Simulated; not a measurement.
# BAs, space group F-43m: the band gap under exact exchange

Computed with the Python package of the program (0.2.0).

The cells in order, each with its output:

In [1]:
```python
import dft as az
import numpy as np
```

In [2]:
```python
def count_gap(report):
    # lowest empty less highest filled band, counting bands; zero where they overlap
    return max(report.get("gap_by_band_count_ev") or 0.0, 0.0)
```

In [3]:
```python
vectors = np.array([
    [0.0, 2.3885, 2.3885],
    [2.3885, 0.0, 2.3885],
    [2.3885, 2.3885, 0.0],
])
cell = (
    az.Lattice.of(vectors)
    .atom("B", [0.0, 0.0, 0.0])
    .atom("As", [0.25, 0.25, 0.25])
)
```

In [4]:
```python
cell.resolved().sites[-1]
```
Out [4]:
```text
Site(symbol='As', position=(0.25, 0.25, 0.25), moment=None, axis=None, held=None, saved=None)
```

In [5]:
```python
calculation = cell.calculation()
calculation = calculation.basis(18 * az.Ha)
calculation = calculation.kpoints(1, 1, 1)
calculation = calculation.occupations(az.OccupationsMethod.FERMI_DIRAC, width=0.05)
calculation = calculation.scf(max_iterations=85)
calculation = calculation.band_table()
rows = []
for value in [0.05, 0.2, 0.35]:
    rep = calculation.functional(exchange="pbe", correlation="pbe", exact_fraction=value, screening=0.11 / az.bohr).run().report
    width = rep["fermi_energy_ev"] - min(e for e in rep["eigenvalues_ev"][0] if e > rep["fermi_energy_ev"] - 10)
    rows.append((value, count_gap(rep), width, rep.get("hybrid", {}).get("n_outer", 0), rep["n_iterations"]))
lines = [",".join(["exact fraction", "gap by band count eV", "E_F less lowest level within 10 eV (first k)", "exchange loops", "iterations"])] + [",".join(f"{v:.4f}" if isinstance(v, float) else str(v) for v in row) for row in rows]
print("\n".join(lines))
with open("hybrid.csv", "w") as handle:
    handle.write("\n".join(lines) + "\n")
```
```text
exact fraction,gap by band count eV,E_F less lowest level within 10 eV (first k),exchange loops,iterations
0.0500,3.2802,1.6401,2,12
0.2000,4.4410,2.2205,2,14
0.3500,5.6055,2.8027,2,18
```

What to keep in mind:
- The input holds a mistake (a single k-point is too coarse for this small cell), so what it prints is no property of BAs.
- The computed bands are complete only to about 3.6 eV above the Fermi level.
- The k-point mesh is coarse, and energy and stress weren't tested for convergence.
- In a crystal with a gap the Fermi level's place inside it depends on smearing and mesh.
- The starting cell is as deposited in a crystallographic database; the results hold for this polymorph, which needn't be the stable one.
- Levels are Kohn-Sham eigenvalues on this mesh, without spin-orbit coupling.
- Gaps are read on a coarse mesh, so the true band edges can lie between its points. Spin-orbit coupling is left out, which matters for heavy elements.
- By the engine's processor time: 2.5 s on 1 thread of Intel(R) Xeon(R) Processor @ 2.30GHz (shared host), peak memory 0.51 GiB.
